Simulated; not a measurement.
## CeS: a scan of SCF settings

System: CeS, a measured crystal structure (space group Fm-3m); the cell holds 2 atoms. Source: COD entry 9008614; it may be a high-temperature, high-pressure or metastable form.

```
Ce S
1.0
     0.00000    2.88900    2.88900
     2.88900    0.00000    2.88900
     2.88900    2.88900    0.00000
Ce S
1 1
Direct
  0.00000 0.00000 0.00000
  0.50000 0.50000 0.50000
```

Site labels below count the atoms in this order, from 1.

Level of theory: DFT, PBE, PAW, plane waves, scalar-relativistic.

- Plane-wave cutoff: 420 eV
- k-point mesh: 7×7×7 (Γ-centred)
- Occupations: Fermi–Dirac smearing, 0.05 eV
- Valence electrons: 18
- Spin: off

The starting density is a sum of atomic densities corrected by a trained network, so it is already close to self-consistency.

Spin–orbit coupling is left out, so orbital moments of the f shell are missing. A semilocal functional without U tends to delocalise d and f electrons. Spin is off, though the compound may be magnetic.

Launched as:
```sh
dft run input.yaml --threads 2 --pin off --max-ram 5120MiB --backend cpu --events-out ev --progress --plain --runs-dir out
```

Machine: 2 threads of Arm Neoverse N1, on a shared host.

Each row changes the named settings. The search for lower states is off throughout, and rows that name a mixer don't switch to direct minimisation unless they say so. “A, then B” is a new run with the settings A changed by B. Counts include iterations that the program adds to test a close or to solve more bands, and some failed runs stop two short of their limit.

| settings | iteration limit | outcome | wall time (s) | result against the default run |
| --- | --- | --- | --- | --- |
| default SCF settings | default | converged in 7 iterations | 1.5 | reference |
| cutoff 120 eV | 60 | converged in 11 iterations | 0.61 | free energy shifted by +14155 meV/atom, so these numbers say nothing of the material, pressure -11.6 GPa against -3.6 |
| unknown mixer pulay2 | default | input refused | 0.03 | YAML parse error: error: line 19 column 24: unknown variant `pulay2`, expected one of auto, anderson, broyden, msr1 [...] |
| direct minimisation | 150 | converged in 4 iterations | 2.6 | the same free energy |
| Broyden, β 0.5, history 4, no preconditioner | 60 | converged in 7 iterations | 1.2 | the same free energy |
| Fermi–Dirac width 0.001 eV, no switch to direct minimisation | 60 | converged in 6 iterations | 1.1 | free energy shifted by +9.6 meV/atom, zero-width estimate shifted by -0.7 meV/atom, pressure -3.7 GPa against -3.6 |
| iteration limit 8 | 8 | converged in 7 iterations | 1.2 | the same free energy |
| linear mixing, β 1.0, Kerker | 60 | not converged after 60 iterations | 12 | cycles |
| linear mixing, β 1.0, Kerker, then β lowered to 0.25 | 60 | converged in 30 iterations | 2.2 | the same free energy |
| linear mixing, β 1.0, Kerker, then preconditioner removed | 60 | not converged after 60 iterations | 27 | cycles |
| linear mixing, β 1.0, Kerker, then mixing history raised to 8 | 60 | converged in 8 iterations | 1.3 | the same free energy |
| linear mixing, β 1.0, Kerker, then a switch to direct minimisation allowed after 20 iterations, with a limit of 60 | 60 | converged in 28 iterations | 13 | the same free energy |
| linear mixing, β 0.05, no preconditioner | 60 | not converged after 60 iterations | 3.4 | slow |
| linear mixing, β 0.05, no preconditioner, then β raised to 0.5 | 60 | not converged after 60 iterations | 11 | cycles |
| linear mixing, β 0.05, no preconditioner, then iteration limit raised to 200 | 200 | converged in 126 iterations | 7.2 | the same free energy |
| linear mixing, β 0.05, no preconditioner, then Kerker preconditioner added | 60 | not converged after 60 iterations | 3.5 | slow |
| linear mixing, β 0.05, no preconditioner, then mixing history raised to 8 | 60 | converged in 10 iterations | 1.4 | the same free energy |
| MSR1 mixing, preconditioner Kerker | 60 | converged in 7 iterations | 1.2 | the same free energy |
| cutoff 600 eV | default | converged in 7 iterations | 1.9 | free energy shifted by -0.3 meV/atom |

With the default settings (MSR1 mixing, preconditioner Kerker) the run converges, with no gap on the k-mesh. At the default threshold and band count the same state takes 4 iterations at best (“direct minimisation”) and 126 at worst (“linear mixing, β 0.05, no preconditioner, then iteration limit raised to 200”). 6 of 19 runs gave no result.
